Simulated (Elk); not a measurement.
# Sm: levels along high-symmetry lines

```
CELL_PARAMETERS angstrom
3.69867 0.00000 0.00000
-1.84933 3.20314 0.00000
0.00000 0.00000 5.79921
ATOMIC_POSITIONS crystal
Sm 0.33333 0.66667 0.25000
Sm 0.66667 0.33333 0.75000
```

Atom numbers follow the list: Sm1, Sm2.

Structure from Materials Project entry mp-68 (possibly hypothetical), not relaxed further.

Semilocal functionals without a Hubbard term describe localised f shells poorly; where the shell is localised, the real material differs.

Runs of this kind can end on a higher state of the open shell or of the magnetic order, so this needn't be the ground state of the method.

Spin–orbit coupling is left out, though it moves levels of the heavy atoms by tenths of an eV or more.

All numbers below come from DFT, PBE, all-electron APW+lo, Dirac cores, scalar-relativistic bands in Elk 11.2.3 with local patches.

Numerical set-up: a Γ-centred 9×9×5 k mesh, Fermi–Dirac smearing of 0.0816 eV, R·Kmax = 8 on the mean sphere radius, lmax = 10, spin-polarised from start moments Sm1 up, Sm2 up, ending with a cell moment of 13.57 μB; no run of a second program bears this one out, and levels, gaps and moments can depend on Elk's basis and start.

Points in fractions of the reciprocal vectors of this cell: Γ (0, 0, 0), M (0.5, 0, 0), K (0.333, 0.333, 0), A (0, 0, 0.5), L (0.5, 0, 0.5), H (0.333, 0.333, 0.5). The path joins them by straight lines in the order Γ–M–K–Γ–A–L–H–A–L; legs that retrace an earlier one aren't tabulated. Energies are in eV from the Fermi level.

(1) Is there a gap?

(2) List the levels between -8 and 2.5 eV at the symmetry points.

## Answers

(1) none: bands cross the Fermi level, a metal.

(2) 
Γ spin-up: -4.59, -2.16, -0.42, -0.39, -0.35, -0.30, -0.29, -0.27, -0.27, -0.26, -0.25, -0.24, -0.23, -0.22, -0.21, -0.09, 1.73 (×2), 1.74, 2.11, 2.48 (×2)
Γ spin-down: -3.08, -0.66
M spin-up: -1.75, -1.58, -1.17, -0.49, -0.46, -0.45, -0.44, -0.37, -0.34, -0.26, -0.22, -0.16, -0.14, -0.07, -0.03, 0.02, 0.02, 0.52, 1.36, 1.74, 2.31
M spin-down: -0.20, -0.18, 0.25, 1.91
K spin-up: -1.27, -0.61, -0.60, -0.53, -0.51, -0.49, -0.39 (×2), -0.34, -0.32, -0.30, -0.28, -0.10, -0.08, -0.02 (×2), 0.00, 0.02, 1.29 (×2)
K spin-down: 0.15, 1.07 (×2), 1.08, 2.44, 2.45
A spin-up: -3.04 (×2), -0.44, -0.43, -0.41, -0.40, -0.39, -0.37, -0.25 (×2), -0.20, -0.19, -0.15 (×2), -0.14, -0.13, 1.17 (×2), 1.60 (×4)
A spin-down: -1.52 (×2), 2.09 (×2)
L spin-up: -1.93 (×2), -0.55 (×2), -0.48 (×2), -0.41 (×2), -0.39 (×2), -0.21, -0.21, -0.11 (×2), -0.01 (×2), 0.30 (×2), 2.09 (×2)
L spin-down: -0.52 (×2), 1.32 (×2)
H spin-up: -0.94 (×2), -0.75, -0.74, -0.50, -0.49, -0.44, -0.44, -0.41, -0.39, -0.13 (×2), -0.01 (×2), 0.15, 0.16, 0.18 (×2), 0.87 (×2)
H spin-down: 0.77 (×2), 0.88 (×2), 2.20 (×2)

The Elk run behind this (2 atoms in its input) took 2.6 min on one thread (processor not recorded).
